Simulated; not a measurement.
## GeS: ab initio molecular dynamics

Method: DFT PBE, scalar-relativistic, plane waves, PAW. The runs took a 420 eV cutoff, a shifted (0.5, 0.5, 0.0 steps) 2×2×1 mesh and Fermi–Dirac smearing (0.026 eV). The mesh is coarse. No spin polarisation.

32 atoms, starting at 1.00 times the perfect crystal's volume (space group Pnma); Langevin thermostat at 300 K (friction 0.02 fs⁻¹), fixed cell; 46 steps of 3 fs. The run is short and not equilibrated.

First frame:

```yaml
crystal:
  lattice:
    - [0.00000, -7.33566, 4.45042]
    - [0.00000, 7.33566, 4.45042]
    - [-10.78051, 0.00000, 0.00000]
  atoms:
    - { symbol: Ge, position: [0.75496, 0.37996, 0.87410] }
    - { symbol: Ge, position: [0.00496, 0.12996, 0.87410] }
    - { symbol: Ge, position: [0.50496, 0.62996, 0.87410] }
    - { symbol: Ge, position: [0.25496, 0.87996, 0.87410] }
    - { symbol: Ge, position: [0.99504, 0.87004, 0.12590] }
    - { symbol: Ge, position: [0.24504, 0.62004, 0.12590] }
    - { symbol: Ge, position: [0.74504, 0.12004, 0.12590] }
    - { symbol: Ge, position: [0.49504, 0.37004, 0.12590] }
    - { symbol: Ge, position: [0.87996, 0.75496, 0.62590] }
    - { symbol: Ge, position: [0.12996, 0.50496, 0.62590] }
    - { symbol: Ge, position: [0.62996, 0.00496, 0.62590] }
    - { symbol: Ge, position: [0.37996, 0.25496, 0.62590] }
    - { symbol: Ge, position: [0.87004, 0.49504, 0.37410] }
    - { symbol: Ge, position: [0.12004, 0.24504, 0.37410] }
    - { symbol: Ge, position: [0.62004, 0.74504, 0.37410] }
    - { symbol: Ge, position: [0.37004, 0.99504, 0.37410] }
    - { symbol: S, position: [0.93878, 0.56378, 0.15288] }
    - { symbol: S, position: [0.18878, 0.31378, 0.15288] }
    - { symbol: S, position: [0.68878, 0.81378, 0.15288] }
    - { symbol: S, position: [0.43878, 0.06378, 0.15288] }
    - { symbol: S, position: [0.81122, 0.68622, 0.84712] }
    - { symbol: S, position: [0.06122, 0.43622, 0.84712] }
    - { symbol: S, position: [0.56122, 0.93622, 0.84712] }
    - { symbol: S, position: [0.31122, 0.18622, 0.84712] }
    - { symbol: S, position: [0.56378, 0.43878, 0.34712] }
    - { symbol: S, position: [0.81378, 0.18878, 0.34712] }
    - { symbol: S, position: [0.31378, 0.68878, 0.34712] }
    - { symbol: S, position: [0.06378, 0.93878, 0.34712] }
    - { symbol: S, position: [0.18622, 0.81122, 0.65288] }
    - { symbol: S, position: [0.43622, 0.56122, 0.65288] }
    - { symbol: S, position: [0.93622, 0.06122, 0.65288] }
    - { symbol: S, position: [0.68622, 0.31122, 0.65288] }
```

| Quantity | Value |
| --- | --- |
| Mean temperature over the second half | 260 K |
| Mean pressure over the second half (kinetic part included) | 1.5 GPa |
| Mean potential energy above the perfect crystal (relaxed, at volume ratio 1; besides heat the difference comes from the crystal's own forces of up to 0.15 eV/Å and pressure of 0.7 GPa; its own run had another smearing, without effect beside its gap) | 29 meV/atom |
| Mean-square drift of Ge from first to last step (mean shift of all atoms removed) | 0.03 Å² |
| Mean-square drift of S from first to last step (mean shift of all atoms removed) | 0.02 Å² |

Pair distribution functions g(r), second half of the run, up to half the cell's height:

| r (Å) | Ge-Ge | Ge-S | S-S |
| --- | --- | --- | --- |
| 2.15 | 0.0 | 0.0 | 0.0 |
| 2.25 | 0.0 | 0.0 | 0.0 |
| 2.35 | 0.0 | 4.0 | 0.0 |
| 2.45 | 0.0 | 9.6 | 0.0 |
| 2.55 | 0.0 | 3.6 | 0.0 |
| 2.65 | 0.0 | 0.2 | 0.0 |
| 2.75 | 0.0 | 0.0 | 0.0 |
| 2.85 | 0.0 | 0.0 | 0.0 |
| 2.95 | 0.0 | 0.0 | 0.0 |
| 3.05 | 0.0 | 0.1 | 0.0 |
| 3.15 | 0.0 | 0.3 | 0.0 |
| 3.25 | 0.3 | 1.1 | 0.3 |
| 3.35 | 1.1 | 2.1 | 1.4 |
| 3.45 | 2.1 | 2.9 | 3.2 |
| 3.55 | 3.3 | 2.1 | 5.5 |
| 3.65 | 2.9 | 0.4 | 4.0 |
| 3.75 | 1.6 | 0.1 | 3.3 |

Along the run (potential energy from its first value; pressure with the kinetic part):

```
t (fs) T (K)  ΔE_pot (meV/atom) P (GPa)
   0.0    291                0.0      0.8
   3.0    274                0.4      0.8
   6.0    249                1.4      0.9
   9.0    252                2.9      0.9
  12.0    208                4.7      0.9
  15.0    208                6.7      1.0
  18.0    199                8.9      1.0
  21.0    215               11.0      1.0
  24.0    196               12.8      1.0
  27.0    181               14.5      1.0
  30.0    181               16.2      1.0
  33.0    171               17.8      1.1
  36.0    180               19.2      1.2
  39.0    191               20.5      1.2
  42.0    188               21.7      1.3
  45.0    198               22.6      1.3
  48.0    211               23.2      1.4
  51.0    223               23.8      1.4
  54.0    238               24.4      1.4
  57.0    223               25.0      1.5
  60.0    226               25.7      1.5
  63.0    195               26.5      1.5
  66.0    188               27.2      1.6
  69.0    195               27.7      1.6
  72.0    227               28.0      1.6
  75.0    211               28.1      1.6
  78.0    211               28.0      1.6
  81.0    241               28.1      1.6
  84.0    233               28.6      1.6
  87.0    219               29.2      1.6
  90.0    220               29.7      1.6
  93.0    250               29.8      1.6
  96.0    234               29.3      1.6
  99.0    238               28.4      1.5
 102.0    243               27.4      1.5
 105.0    242               26.6      1.4
 108.0    264               26.1      1.4
 111.0    299               25.7      1.4
 114.0    310               25.4      1.4
 117.0    306               25.6      1.4
 120.0    309               26.4      1.4
 123.0    327               27.8      1.4
 126.0    300               29.8      1.4
 129.0    299               31.8      1.5
 132.0    280               33.8      1.5
 135.0    292               35.7      1.6
 138.0    282               37.6      1.7
```

Cost: 1 run of about 35 core-minutes (earlier runs that led there not counted), on Intel Xeon Processor @ 2.50GHz (Skylake/Cascade Lake) (shared hosts).